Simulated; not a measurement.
**CrPbO3 under changes of volume**

One of the cells (12.020 Å³/atom); the others are scaled copies at fixed shape and fractional positions:

```
Pb Cr O
1.0
     3.91706    0.00000    0.00000
     0.00000    3.91706    0.00000
     0.00000    0.00000    3.91706
Pb Cr O
1 1 3
Cartesian
  1.9585 1.9585 1.9585
  0.0000 0.0000 0.0000
  1.9585 0.0000 0.0000
  0.0000 1.9585 0.0000
  0.0000 0.0000 1.9585
```

The cell is a database's computed one.

* Program: an electronic-structure code
* Functional: PBE
* Potentials or basis: built-in PAW
* Cutoff: 420 eV (not typed: the program's choice for these potentials)
* k mesh: 7 × 7 × 7
* Occupations: fermi-dirac, width 0.05 eV
* Spin: collinear spin, ferromagnetic start
* Starting moments: [0.0, 3.0, 0.0, 0.0, 0.0] μB

```csv
volume (Å³/atom),energy over the lowest point (meV/atom),pressure (GPa)
11.299,6.64,6.3
11.539,?,?
11.780,0.00,-1.5
12.020,4.83,-4.8
12.261,14.30,-7.7
12.501,27.82,-10.3
12.741,45.03,-12.6
```

What does the run at 11.539 Å³/atom give?

Energy over the lowest point 0.45 meV/atom; pressure 2.1 GPa.

Worked out: A Birch-Murnaghan fit of order 3 (a polynomial in V^(-2/3)) to the other rows has its minimum at 11.68 Å³/atom with B0 = V·E''(V) = 177 GPa and B' = 4.7. It gives 0.40 meV/atom at 11.539 Å³/atom, against the run's 0.45, and -dE/dV = 2.1 GPa, against 2.1.

Energies are extrapolated to zero smearing.

Caveats: a cell with one magnetic atom can't hold antiferromagnetic order, which such compounds often take.

Cost: 7 timed runs behind this (PBE single point; inputs of 5 atoms) took 3 to 3.8 s of wall time each (median 3.5 s), on 2 threads of Arm Neoverse V2. Launch command: `dft run input.yaml --threads 2 --pin off --max-ram 5120MiB --backend cpu --events-out ev --progress --plain --runs-dir out`. The hosts were shared with other jobs. The program was a development build.
